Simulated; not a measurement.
Method: DFT PBE, scalar-relativistic, plane waves, PAW. Settings: cutoff 420 eV, Γ-centred meshes spaced at most about 0.3 Å⁻¹ (2π included), Gaussian smearing. No spin polarisation.

Each guess is relaxed in cell and atoms at zero pressure, on a coarse mesh first where it starts far from rest and then on a converged one. The steps can't lower the symmetry of the start, but it can rise. Energies are static (0 K, no zero-point motion).

This guess for SnTe isn't its lowest structure:

```cif
data_structure
_symmetry_space_group_name_H-M 'P-3m1'
_symmetry_Int_Tables_number 164
_cell_length_a 4.5126
_cell_length_b 4.5126
_cell_length_c 7.5091
_cell_angle_alpha 90.000
_cell_angle_beta 90.000
_cell_angle_gamma 120.000
_cell_volume 132.43
loop_
_atom_site_label
_atom_site_type_symbol
_atom_site_symmetry_multiplicity
_atom_site_Wyckoff_symbol
_atom_site_fract_x
_atom_site_fract_y
_atom_site_fract_z
_atom_site_occupancy
Sn1 Sn 2 c 0.00000 0.00000 0.84197 1
Te1 Te 2 d 0.33333 0.66667 0.66718 1
```

**Question.** Where does the relaxation end?

**Answer.** P-3m1 at 33.1 Å³/atom → P-3m1 at 46.0 Å³/atom. Conventional cell: a = 4.208 Å, c = 11.994 Å. Around Sn lie 3 Te at 2.95 Å; around Te lie 3 Sn at 2.95 Å.

```
CELL_PARAMETERS angstrom
4.20845 0.00000 0.00000
-2.10423 3.64462 0.00000
0.00000 0.00000 11.99411
ATOMIC_POSITIONS crystal
Sn 0.00000 0.00000 0.81396
Sn 0.00000 0.00000 0.18604
Te 0.33333 0.66667 0.67444
Te 0.66667 0.33333 0.32556
```

**Question.** Compare it with the lowest SnTe structure at this level.

**Answer.** It lies 118 meV/atom above the lowest of the 14 forms computed, a structure that the Crystallography Open Database (COD) lists, of the rock salt type. Space group Fm-3m (No. 225), cubic, a = 6.410 Å. Sn has 6 Te at 3.20 Å; Te is surrounded by 6 Sn at 3.20 Å. That form has 32.9 Å³/atom and a gap of 0.05 eV on its mesh; the guess's end has 0.97 eV. Counting Te atoms around Sn (those within 1.25 times the shortest such distance or 1.15 times the sum of covalent radii), the guess's end has Sn 3 and the lowest form has Sn 6.

Weakly bound directions are ill-defined at this level, which has no dispersion term (P-3m1), and this can change margins and order among such cells. Spin–orbit coupling, which can matter for Te, is left out. Kohn–Sham gaps at this level usually fall short of measured ones. The missing spin–orbit coupling can work the other way here. Some types were kept out of the candidates beforehand, so the set may lack a known form.

The relaxation pulls the starting slab apart. Sn atoms that began in close contact across the layer separate, leaving buckled SnTe bilayers that face each other Sn to Sn and Te to Te with no short contacts between them. This fits Sn(II), which keeps its 5s pair and needs no Sn–Sn bond, unlike the metal in GaSe-type layers. With an average of five valence electrons per atom, each bilayer resembles a layer of a group 15 element: three short p bonds per atom and a lone pair.

Rock salt shares the same p electrons among six longer contacts, 3.20 Å against 2.95 Å. This delocalised bonding packs the atoms more densely and probably accounts for much of its energy advantage, while the more localised bonds and weak interlayer coupling of the bilayers favour the wider gap. Because neighbouring bilayers have opposite polarity, compression and sliding alone can't produce the alternating stacking of rock salt. With the symmetry held, the end point isn't shown to be a true local minimum.
